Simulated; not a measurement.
The system is SrAs2Ru2.

```
Ru Sr As
1.0
    -2.08740    2.08740    5.70048
     2.08740   -2.08740    5.70048
     2.08740    2.08740   -5.70048
Ru Sr As
2 1 2
Direct
  0.75000 0.25000 0.50000
  0.25000 0.75000 0.50000
  0.00000 0.00000 0.00000
  0.35678 0.35678 0.00000
  0.64322 0.64322 0.00000
```

The cell is a database's computed one.

Base run:

* Program: an electronic-structure code
* Functional: PBEsol
* Potentials or basis: built-in PAW
* Cutoff: 420 eV (not typed: the program's choice for these potentials)
* k mesh: 7 × 7 × 7
* Occupations: fermi-dirac, width 0.05 eV
* Spin: spin-orbit coupling, no magnetisation

Its results: band gap on the k mesh none (metal or under the smearing width); pressure -2.5 GPa; largest force 0.069 eV/Å.

**Question.** The run is repeated on the same cell with these changes: functional from PBEsol to LDA. What comes out?

**Answer.** Band gap on the k mesh none (metal or under the smearing width); pressure -5.5 GPa; largest force 0.151 eV/Å.

LDA binds more tightly than PBEsol, so the same cell stands under less pressure.

Caveats: the PAW data sets come from PBE, with cores solved anew for the run's functional, which leaves a small shift of forces and pressure.

Wall times with 5 atoms in the input: LDA band structure with spin-orbit coupling, 1.8 min; PBEsol band structure with spin-orbit coupling, 2 min. They ran on 2 threads of Intel Xeon 6975P-C (Granite Rapids). This isn't a like-for-like benchmark. The hosts were shared, so the times are rough. The program was a development build.
